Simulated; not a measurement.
# SnS (Fm-3m): further runs, part 2 of 2

Earlier steps stand in the parts before.

## (3) Relaxation of cell and atoms, PBEsol, target pressure 5 GPa, at which the enthalpy is minimised

input.yaml reads:

```yaml
crystal:
  lattice:
    - [0.0, 2.9, 2.9]
    - [2.9, 0.0, 2.9]
    - [2.9, 2.9, 0.0]
  atoms:
    - { symbol: Sn, position: [0.5, 0.5, 0.5] }
    - { symbol: S, position: [0.0, 0.0, 0.0] }
kpoints:
  mp_grid: { grid: [8, 8, 8] }
scf:
  occupations: { method: fermi_dirac, width: 0.05 }
hamiltonian:
  xc: pbesol
  pseudopotentials: { kind: all_electron, lapw: { basis_error: 0.001 } }
output:
  forces: true
  stress: true
relax:
  f_tol: 0.02
  max_steps: 60
  cell: { p_target: 5 }
```

Potentials or basis: all-electron LAPW, scalar-relativistic.

On the command line:

```
$ dft run input.yaml --threads 1 --pin off --max-ram 3072MiB --backend cpu --events-out ev --progress --plain --runs-dir out
```

Log:

```text
Warning: RAYON_NUM_THREADS=1 ignored (pool sized by the plan → 1); use --threads N
The last accepted step is kept in <dir> (removed where the run ends without a failure and the disk answers)
LAPW: plane waves up to 7.128 Å⁻¹, error target 1.0e-3 eV per atom; small_component_spin mean_spin; S in spheres of 1.247 Å, 14 of its electrons in bands, Dirac shells []; Sn in spheres of 1.566 Å, 22 of its electrons in bands, Dirac shells [] (how accurate: hamiltonian.pseudopotentials.lapw.basis_error, Limitations)
Engine: dft, aarch64-unknown-linux-gnu
Pseudopotentials: kind: all_electron
Pseudopotential: Sn, LAPW, valence charge 22, lapw/all_electron/scalar/gaussian/Sn, Koelling and Harmon's equation, gaussian nucleus
Pseudopotential: S, LAPW, valence charge 14, lapw/all_electron/scalar/gaussian/S, Koelling and Harmon's equation, gaussian nucleus
Functional definition: PBEsol
  exchange = pbesol_x
  correlation = pbesol_c
Crystal: 2 atoms, lattice volume = 48.778 Å³
Basis set: ecut = 193.56447805123787 eV, 307 PW (Γ), exchange–correlation at level 2
Bands: 22, of which v1, the nominal top of the filled ones, is band 18 counted from 1 (17 counted from 0)
Symmetry: 48 space group operations
Space group: Fm-3m (ITA 225), of the structure as read, at distance tolerance 3.7e-5 Å
k-points: 29 of 512
Non-local potential: Sn, projectors of the file, none
Non-local potential: S, projectors of the file, none
Initial density: superposition of atomic densities (chi_scale 0.1, normalization cell, long waves kept (reshape's long-wave potential 0.00 eV rms))
Initial wavefunctions: plane waves of lowest kinetic energy (no species holds an atomic orbital)
Functional: x = pbesol(κ = 0.804, μ = 0.12345679012345678), c = pbesol(β = 0.046)
iter 1 solved again at ethr=2.46e-3 eV; its pass at ethr=1.00e-1 eV (dr2=8.87e-1 eV) is discarded
SCF iter   1: F=—  HF=-178861.725938 eV  |F-HF|=—  |Δ(HF+E_count)|=         —  Δρ=2.87e-2  dr2=8.87e-1  ethr=2.46e-3  ⟨swp⟩=2.0  Hψ=4187  notcnv=0
preconditioner: auto → none  [insulator: Δε(μ)=0.459 eV  Ē_g=17.228 eV  σ=0.050 eV  W_gap=0.98  n_scr=14 (ndim 8)  ℏωp=23.8 eV  f_vac=0.003  D(μ)=0.01/eV (n_scr^D=0)  ε∞_Penn≈2.9]
iter 2 solved again at ethr=1.69e-4 eV; its pass at ethr=2.46e-3 eV (dr2=6.08e-2 eV) is discarded
SCF iter   2: F=—  HF=-178861.481170 eV  |F-HF|=—  |Δ(HF+E_count)|=   2.45e-1  Δρ=9.85e-3  dr2=6.09e-2  ethr=1.69e-4  ⟨swp⟩=2.0  Hψ=3415  notcnv=0
SCF iter   3: F=—  HF=-178861.430201 eV  |F-HF|=—  |Δ(HF+E_count)|=   5.10e-2  Δρ=4.02e-3  dr2=1.02e-2  ethr=1.69e-4  ⟨swp⟩=2.3  Hψ=2038  notcnv=0
SCF iter   4: F=—  HF=-178861.429649 eV  |F-HF|=—  |Δ(HF+E_count)|=   5.52e-4  Δρ=4.23e-4  dr2=7.42e-5  ethr=2.82e-5  ⟨swp⟩=2.0  Hψ=1916  notcnv=0
SCF iter   5: F=—  HF=-178861.429579 eV  |F-HF|=—  |Δ(HF+E_count)|=   6.98e-5  Δρ=1.15e-4  dr2=7.83e-6  ethr=2.06e-7  ⟨swp⟩=2.2  Hψ=1921  notcnv=0
SCF iter   6: F=—  HF=-178861.429578 eV  |F-HF|=—  |Δ(HF+E_count)|=   8.53e-7  Δρ=2.67e-5  dr2=6.12e-7  ethr=2.17e-8  ⟨swp⟩=2.5  Hψ=1933  notcnv=0
SCF iter   7: F=-178861.429579 eV  HF=-178861.429579 eV  |F-HF|=9.31e-10  |Δ(HF+E_count)|=   2.49e-8  Δρ=3.77e-6  dr2=8.22e-9  ethr=1.70e-9  ⟨swp⟩=2.0  Hψ=1917  notcnv=0
SCF 1 converged in 7 iterations: F = -178861.429579 eV  dr2 = 8.22e-9
relax step   1: F+E_penalty+E_count = -178861.42957852 eV  Δ(F+E_penalty+E_count) = +0.000e0 eV  max|allowed force component| = 5.423e-31 eV/Å  Δτ_max = 0.0000 Å  P = -1.805 GPa  Ω = 48.778 Å³  (7 SCF iters, accepted)
Crystal: 2 atoms, lattice volume = 41.986 Å³
Basis set: ecut = 213.91257777354335 eV, 307 PW (Γ), exchange–correlation at level 2
Initial density: handed on by an earlier stage of this run
Initial wavefunctions: those handed on with the density
iter 1 solved again at ethr=6.58e-5 eV; its pass at ethr=1.00e-1 eV (dr2=2.37e-2 eV) is discarded
SCF iter   1: F=—  HF=-178861.308851 eV  |F-HF|=—  |Δ(HF+E_count)|=         —  Δρ=5.41e-3  dr2=2.39e-2  ethr=6.58e-5  ⟨swp⟩=3.5  Hψ=3291  notcnv=0
preconditioner: auto → none  [insulator: Δε(μ)=0.614 eV  Ē_g=18.088 eV  σ=0.050 eV  W_gap=1.00  n_scr=14 (ndim 8)  ℏωp=25.6 eV  f_vac=0.011  D(μ)=0.01/eV (n_scr^D=0)  ε∞_Penn≈3.0]
[... 8 lines left out ...]
Crystal: 2 atoms, lattice volume = 44.355 Å³
Basis set: ecut = 206.22711639951584 eV, 307 PW (Γ), exchange–correlation at level 2
iter 1 solved again at ethr=7.49e-6 eV; its pass at ethr=1.00e-1 eV (dr2=2.70e-3 eV) is discarded
SCF iter   1: F=—  HF=-178861.400903 eV  |F-HF|=—  |Δ(HF+E_count)|=         —  Δρ=1.74e-3  dr2=2.70e-3  ethr=7.49e-6  ⟨swp⟩=3.3  Hψ=3334  notcnv=0
preconditioner: auto → none  [insulator: Δε(μ)=0.762 eV  Ē_g=17.785 eV  σ=0.050 eV  W_gap=1.00  n_scr=14 (ndim 8)  ℏωp=24.9 eV  f_vac=0.020  D(μ)=0.00/eV (n_scr^D=0)  ε∞_Penn≈3.0]
iter 2 solved again at ethr=5.28e-7 eV; its pass at ethr=7.49e-6 eV (dr2=1.90e-4 eV) is discarded
[... 7 lines left out ...]
Basis set: ecut = 207.13973868145663 eV, 307 PW (Γ), exchange–correlation at level 2
iter 1 solved again at ethr=8.73e-8 eV; its pass at ethr=1.00e-1 eV (dr2=3.14e-5 eV) is discarded
SCF iter   1: F=—  HF=-178861.391504 eV  |F-HF|=—  |Δ(HF+E_count)|=         —  Δρ=2.18e-4  dr2=4.19e-5  ethr=8.73e-8  ⟨swp⟩=4.7  Hψ=3330  notcnv=0
preconditioner: auto → none  [insulator: Δε(μ)=0.738 eV  Ē_g=17.834 eV  σ=0.050 eV  W_gap=1.00  n_scr=14 (ndim 8)  ℏωp=25.0 eV  f_vac=0.020  D(μ)=0.00/eV (n_scr^D=0)  ε∞_Penn≈3.0]
iter 2 solved again at ethr=7.98e-9 eV; its pass at ethr=8.73e-8 eV (dr2=2.87e-6 eV) is discarded
SCF iter   2: F=—  HF=-178861.391492 eV  |F-HF|=—  |Δ(HF+E_count)|=   1.23e-5  Δρ=6.80e-5  dr2=2.88e-6  ethr=7.98e-9  ⟨swp⟩=2.0  Hψ=3173  notcnv=0
SCF iter   3: F=—  HF=-178861.391490 eV  |F-HF|=—  |Δ(HF+E_count)|=   1.80e-6  Δρ=3.19e-5  dr2=7.24e-7  ethr=7.98e-9  ⟨swp⟩=2.1  Hψ=1863  notcnv=0
SCF iter   4: F=-178861.391490 eV  HF=-178861.391490 eV  |F-HF|=1.60e-9  |Δ(HF+E_count)|=   6.50e-8  Δρ=6.30e-6  dr2=2.79e-8  ethr=2.01e-9  ⟨swp⟩=2.0  Hψ=1861  notcnv=0
SCF 4 converged in 4 iterations: F = -178861.391490 eV  dr2 = 2.79e-8
relax step   4: F+E_penalty+E_count = -178861.39149030 eV  Δ(F+E_penalty+E_count) = +8.584e-3 eV  max|allowed force component| = 2.761e-30 eV/Å  Δτ_max = 0.0000 Å  P = +4.962 GPa  Ω = 44.062 Å³  (4 SCF iters, accepted)
iter 1 solved again at ethr=7.74e-11 eV; its pass at ethr=1.00e-1 eV (dr2=2.78e-8 eV) is discarded
SCF iter   1: F=—  HF=-178861.391492 eV  |F-HF|=—  |Δ(HF+E_count)|=         —  Δρ=6.30e-6  dr2=2.79e-8  ethr=7.74e-11  ⟨swp⟩=4.7  Hψ=3237  notcnv=0
preconditioner: auto → none  [insulator: Δε(μ)=0.739 eV  Ē_g=17.831 eV  σ=0.050 eV  W_gap=1.00  n_scr=14 (ndim 8)  ℏωp=25.0 eV  f_vac=0.020  D(μ)=0.00/eV (n_scr^D=0)  ε∞_Penn≈3.0]
SCF iter   2: F=-178861.391492 eV  HF=-178861.391492 eV  |F-HF|=1.95e-9  |Δ(HF+E_count)|=   2.53e-8  Δρ=2.95e-6  dr2=5.55e-9  ethr=7.74e-11  ⟨swp⟩=2.0  Hψ=1861  notcnv=0
SCF 5 converged in 2 iterations: F = -178861.391492 eV  dr2 = 5.55e-9
relax step   5: F+E_penalty+E_count = -178861.39149238 eV  Δ(F+E_penalty+E_count) = -2.075e-6 eV  max|allowed force component| = 3.155e-30 eV/Å  Δτ_max = 0.0000 Å  P = +4.962 GPa  Ω = 44.062 Å³  stress off target by 3.78e-2 GPa  SCF on the basis re-selected at this cell (its energy is not comparable with the rows above)  (2 SCF iters)
basis re-selected at this cell: Δ(F+E_penalty+E_count) = -2.075e-6 eV, ΔP = +0.000 GPa vs the last step (what re-selecting the basis moved, after the strain that the cell walked since its last selection, with what the two solves' SCF thresholds leave and, on support functions, any second-order correction that the steps lacked; it is no measure of the basis error at this ecutwfc). This SCF's stress stands 3.78e-2 GPa from its target on what of the cell is left free (relax.cell.stress_tol is 5.00e-2 GPa) and its largest allowed force component is 3.16e-30 eV/Å (relax.f_tol is 2.00e-2 eV/Å): within both
SCF converged after 2 iterations
Free energy (F): -178861.391492 eV
Harris-Foulkes:  -178861.391492 eV  (|F-HF|=1.95e-9)
Internal energy: -178861.391432 eV  (E = F + TS)
E sigma→0 (E₀):  -178861.391462 eV
Entropy (-TS):   -0.000060 eV (-0.030 meV/atom)
Fermi energy:    12.490428 eV
--- Per-component energies (eV) ---
  E_band       = -1922.912278
  E_kinetic    = 187586.989297
  E_xc         = -5103.170709
  E_electrostatic = -361345.210019  (all electrons and nuclei)
  E_smearing   = -0.000060  (= −TS)
  E_closure    = 0.000000  (closes the sum)
  E_atoms      = -178851.961297  (free atoms, spherical and without spin; not in F)
  Σ components = -178861.391492   (vs F -178861.391492, Δ=0.00e0)
  Basis errors (estimates in eV, not in F): energy 3.7e-4 per atom: plane waves 3.5e-4 (1.9e-4 summed), levels above the bands 1.0e-40, relativity 2.5e-8, radial functions 2.1e-5, core shells 3.5e-9; eigenvalues (radial functions only) 2.8e-6; not estimated: angular momenta, meshes, grids; target (lapw.basis_error) 1.0e-3; muffin-tin radii S 1.206 Å, Sn 1.513 Å
--- Forces (eV/Å), atoms counted from 1 ---
  atom   1  Sn     0.00000000    -0.00000000    -0.00000000
  atom   2  S     -0.00000000     0.00000000    -0.00000000
  max |Σ_I F_I| component: 5.26e-30 eV/Å
--- Stress (GPa, compression-positive) ---
        4.962158       0.000000      -0.000000
        0.000000       4.962158       0.000000
       -0.000000       0.000000       4.962158
  P = ⅓ Tr σ = 4.9622 GPa (49.622 kbar)
--- Relaxed structure (4 steps of the walk, 4 accepted, 1 SCFs on fresh bases) ---
  F+E_penalty+E_count = -178861.39149238 eV   max|allowed force component| = 3.155e-30 eV/Å   (the final SCF, on the basis selected at the relaxed cell)
  cell:  # Å, volume = 44.0623 Å³
    - [1.1846698510238486e-33, 2.8033615751163192, 2.8033615751163192]
    - [2.8033615751163192, 1.7197295273460196e-34, 2.8033615751163192]
    - [2.8033615751163192, 2.8033615751163192, 3.503068272615718e-34]
  atoms:
    - { symbol: Sn, position: [0.49999999999999994, 0.49999999999999994, 0.49999999999999994] }
    - { symbol: S, position: [3.735639978337672e-35, -1.79864147105166e-35, -4.012354050807323e-35] }
```

Run time: 28 s. Hardware: 1 thread of Arm Neoverse N1, shared host; peak memory 0.28 GiB.

What came out:

```yaml
Free_energy: -178861.3915 eV
Relaxed_volume: 22.03 Å³/atom
Relaxed_cell: a = 3.965 Å, b = 3.965 Å, c = 3.965 Å, α = 60.00°, β = 60.00°, γ = 60.00°
Space_group_after_relaxing_to_0.05_Å: Fm-3m (No. 225)
Energy_change_on_relaxing_the_enthalpy_is_what_falls: +19.0 meV/atom
Ionic_steps: 5
Pressure_after_relaxing: 5.0 GPa
Band_gap_on_the_k_mesh: 0.74 eV
```

Step by step:
| step | energy change (eV) | largest force (eV/Å) | volume (Å³) |
| --- | --- | --- | --- |
| 1 | 0.0000 | 0.0000 | 48.78 |
| 2 | 0.1290 | 0.0000 | 41.99 |
| 3 | 0.0295 | 0.0000 | 44.36 |
| 4 | 0.0381 | 0.0000 | 44.06 |
| 5 | 0.0381 | 0.0000 | 44.06 |

Final structure:
```cif
data_structure
_symmetry_space_group_name_H-M 'P 1'
_symmetry_Int_Tables_number 1
_cell_length_a 3.9646
_cell_length_b 3.9646
_cell_length_c 3.9646
_cell_angle_alpha 60.000
_cell_angle_beta 60.000
_cell_angle_gamma 60.000
_cell_volume 44.06
loop_
_atom_site_label
_atom_site_type_symbol
_atom_site_fract_x
_atom_site_fract_y
_atom_site_fract_z
_atom_site_occupancy
Sn1 Sn 0.50000 0.50000 0.50000 1
S1 S 0.00000 0.00000 0.00000 1
```

Caveat: spin-orbit coupling is left out, which moves the levels of the heavy elements. A k mesh can miss the band edges.
